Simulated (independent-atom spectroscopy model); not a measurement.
K₂H₆PbO₆: X-ray fluorescence

Material: K₂H₆PbO₆, density 3.726 g/cm³ (from a DFT-relaxed cell). Simulated primary fluorescence of a thick homogeneous sample (Sherman equation, xraylib cascade cross sections); no secondary enhancement or detector response. Only a fixed set of main lines is modelled (Kα, Kβ; from Sc Lℓ, Lη, Lα, Lβ1-4,6,15, Lγ1-3; from Gd Mα and Mβ, which are rough), and Siegbahn partners within 80 eV are merged at their weighted mean. Lines under 1 keV or 0.3 % are left out.

Conditions: 17.479 keV photons, incidence 30°, take-off 60° from the surface.

| energy (keV) | assignment | relative intensity | depth (μm) |
| --- | --- | --- | --- |
| 2.347 | Pb Mα1,2 | 4.0 | 2.9 |
| 2.444 | Pb Mβ | 2.5 | 3.2 |
| 3.313 | K Kα1,2 | 0.82 | 2.0 |
| 9.184 | Pb Lℓ | 5.0 | 10 |
| 10.450 | Pb Lα2 | 11.2 | 12 |
| 10.551 | Pb Lα1 | 100.0 | 12 |
| 11.349 | Pb Lη | 1.8 | 13 |
| 12.142 | Pb Lβ6 | 1.6 | 14 |
| 12.307 | Pb Lβ4 | 6.0 | 14 |
| 12.614 | Pb Lβ1 | 73.5 | 14 |
| 12.620 | Pb Lβ2,15 | 25.0 | 14 |
| 12.794 | Pb Lβ3 | 6.7 | 14 |
| 14.765 | Pb Lγ1 | 13.4 | 12 |
| 15.097 | Pb Lγ2 | 1.4 | 13 |
| 15.216 | Pb Lγ3 | 1.5 | 11 |

The depth is the 1/e sampling depth of each line in this geometry.

Task: How do the shares of the listed intensity compare with the atomic fractions?

Result: Pb: 99.7 % of the intensity, 6.7 % of the atoms; K: 0.3 % of the intensity, 13.3 % of the atoms. Excitation, fluorescence yield and absorption in the matrix differ from line to line. No peak is listed for H, O (not excited, outside the range or under the cut).
